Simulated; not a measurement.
Stress against strain in RbLaS$_{2}$

```
CELL_PARAMETERS angstrom
2.14800 1.24015 7.64333
-2.14800 1.24015 7.64333
0.00000 -2.48030 7.64333
ATOMIC_POSITIONS crystal
Rb 0.00000 0.00000 0.00000
La 0.50000 0.50000 0.50000
S 0.23370 0.23370 0.23370
S 0.76630 0.76630 0.76630
```

Atoms are numbered in the order listed.

The cell comes from COD entry 4030785, which wasn't checked; take it as a given geometry.

No spin–orbit coupling, which matters for the heavy atoms here.

Level of theory: DFT, LDA, all-electron LAPW, scalar-relativistic.

The runs use a Γ-centred 7×7×7 k mesh, Fermi–Dirac smearing of 0.01 eV, basis error target 0.5 meV/atom, no spin polarisation.

The strain is applied along the Cartesian axes of the cell as listed (the other components stay zero). Fractional coordinates are held (clamped ions).

σ is the change of stress from the unstrained cell, whose pressure is -2.85 GPa (positive in compression); in σ tension is positive, so slopes are stress–strain coefficients at that pressure.

Only quantities that a quadratic follows smoothly over the whole series are listed; rougher ones are left out.

```tsv
εxx = εyy	σzz (GPa)	σxx (GPa)
-0.0200	-1.14	-2.36
0.0000	0.00	0.00
0.0100	0.46	1.03
0.0200	0.86	1.97
```

(1) Fit the series and read off the stiffness at zero strain.

(2) One run, at εxx = εyy = -0.0100, is withheld. Predict its row.

Answers

(1) Least-squares fits y = p0 + p1 x + p2 x² to the rows give σzz (GPa): p1 = 50, p2 = -350; σxx (GPa): p1 = 108, p2 = -480. So C13 + C23 = 50 GPa and C11 + C12 = 108 GPa, for these axes.

(2) The fits give -0.54, -1.13; the run gave -0.53, -1.13.

Run times: 5 timed runs behind this (inputs of 4 atoms) took 35 to 57 s of wall time each (median 56 s), on one thread of Arm Neoverse V2 or Intel Xeon 6975P-C (Granite Rapids). Launch command: `dft run input.yaml --threads 1 --pin off --max-ram 4096MiB --backend cpu --events-out ev --progress --plain --runs-dir out`. The hosts were shared, and the program was a development build.
